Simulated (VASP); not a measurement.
MgSn: equation of state with PBE

MgSn:

```
Sn Mg
1.0
     1.75540    1.01348    4.47757
    -1.75540    1.01348    4.47757
     0.00000   -2.02696    4.47757
Sn Mg
1 1
Direct
  0.50000 0.50000 0.50000
  0.00000 0.00000 0.00000
```

The cell comes from a database or a generator and needn't be the stable form of this composition.

```json
{"Program": "VASP 6.6.1", "Task": "equation of state", "Functional": "PBE", "Potentials or basis": "VASP PAW PBE potentials, release 64 (Sn_d, Mg)", "Cutoff": "520 eV", "k mesh": "9 × 9 × 9", "Occupations": "fermi-dirac, width 0.05 eV", "Spin": "no spin polarisation"}
```

The equilibrium volume is 24.59 Å³/atom. The bulk modulus at fixed shape and positions is 44 GPa and the pressure derivative of the bulk modulus is 4.5.

Energy against volume, from the lowest point:
| volume (Å³/atom) | energy (meV/atom) |
| --- | --- |
| 22.464 | 29.54 |
| 22.942 | 16.95 |
| 23.420 | 8.08 |
| 23.898 | 2.54 |
| 24.375 | 0.00 |
| 24.853 | 0.14 |
| 25.331 | 2.70 |

All runs of the series together: 8.2 min on 1 thread of Intel(R) Xeon(R) Platinum 8488C (Sapphire Rapids), on a shared host.

Caveat: the cell was scaled at fixed shape and fractional positions, which overstates the stiffness of a crystal with free parameters, most of all of layers and chains.
